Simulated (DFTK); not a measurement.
Write the native input for DFTK 0.8.2 that does the following.

```
Task                         : band structure
Functional                   : r2SCAN
Potentials or basis          : SG15 1.2 (PBE)
Cutoff                       : 1225 eV
k mesh                       : 9 × 9 × 9
Occupations                  : fermi-dirac, width 0.05 eV
Spin                         : no spin polarisation
Valence electrons            : Ru 16, Si 4
SCF tolerance on the density : 1e-06
```

SiRu:

```
CELL_PARAMETERS angstrom
2.91612 0.00000 0.00000
0.00000 2.91612 0.00000
0.00000 0.00000 2.91612
ATOMIC_POSITIONS crystal
Ru 0.00000 0.00000 0.00000
Si 0.50000 0.50000 0.50000
```

The cell comes from a database or a generator and needn't be the stable form of this composition.

One way to write it, as run:

run.jl

```julia
using DFTK
using PseudoPotentialData
using Unitful, UnitfulAtomic
using LinearAlgebra, Printf
include("save.jl")
disable_threading()

# lattice vectors are the columns
lattice = austrip(1u"Å") * [    2.91612407            0.0            0.0;
                      0.0     2.91612407            0.0;
                      0.0            0.0     2.91612407]
symbols   = [:Ru, :Si]
positions = [[0.0, 0.0, 0.0],
             [0.5, 0.5, 0.5]]
pseudopotentials = Dict(:Ru => "Ru.upf", :Si => "Si.upf")
elements = Dict(s => ElementPsp(s, pseudopotentials; rcut=10.0) for s in unique(symbols))
atoms    = [elements[s] for s in symbols]

build_model(lattice, positions; symmetries=true) =
    model_DFT(lattice, atoms, positions;
              functionals=r2SCAN(),
              temperature=austrip(0.05u"eV"),
              smearing=Smearing.FermiDirac(),
              symmetries)
Ecut  = 45.0  # hartree
kgrid = [9, 9, 9]
tol   = 1e-6
to_GPa = ustrip(uconvert(u"GPa", 1u"hartree/bohr^3"))

model = build_model(lattice, positions)
basis = PlaneWaveBasis(model; Ecut, kgrid)
display(basis)
scfres = self_consistent_field(basis;
                               tol,
                               nbandsalg=AdaptiveBands(model; n_bands_converge=15))
display(scfres.energies)
@printf "Fermi level: %.6f eV\n" ustrip(auconvert(u"eV", something(scfres.εF, NaN)))
forces = compute_forces_cart(scfres)
println("Forces (eV/Å)")
for (s, f) in zip(symbols, forces)
    @printf "%-3s %12.6f %12.6f %12.6f\n" s ustrip.(auconvert.(u"eV/Å", f))...
end
stress = compute_stresses_cart(scfres)
println("Stress (GPa)")
display(round.(stress * to_GPa; digits=4))
println("Levels at the first k-point (eV): ", round.(ustrip.(auconvert.(u"eV", scfres.eigenvalues[1][1:scfres.n_bands_converge])); digits=4))
save_scf!(scfres; forces, stress)

points = Dict("G" => [0.0, 0.0, 0.0], "M" => [0.5, 0.5, 0.0], "R" => [0.5, 0.5, 0.5], "X" => [0.0, 0.5, 0.0])
segments = [("G", "X", 6), ("X", "M", 6), ("M", "G", 8), ("G", "R", 10), ("R", "X", 8), ("M", "R", 6)]
kcoords = vcat([[points[a] + t * (points[b] - points[a]) for t in range(0, 1, n)] for (a, b, n) in segments]...)
bands = compute_bands(scfres, ExplicitKpoints(kcoords); n_bands=17, tol=1e-5)
for (k, ε) in zip(bands.basis.kpoints, bands.eigenvalues)
    @printf "%d %8.4f %8.4f %8.4f " k.spin k.coordinate...
    println(join([@sprintf("%9.4f", e) for e in ustrip.(auconvert.(u"eV", ε .- scfres.εF))]))
end
results["band_energies"] = rows(bands.eigenvalues); results["band_kpoints"] = rows(kcoords)
```

Potentials or basis: SG15 1.2 (PBE).

Launch:

```sh
$ julia --threads=1 run.jl  # save.jl only writes the numbers to a file and isn't shown; printed stress counts tension as positive; times include loading and compiling
```

It gave:

The pressure is 0.1 GPa. The band gap on the k mesh is none (metal or under the smearing width).

Caveat: the potentials were made for another functional, which shifts forces and pressure.

Run time: 2.5 min on 1 thread of Intel(R) Xeon(R) 6975P-C (Granite Rapids) (shared host), peak memory 1.7 GiB.
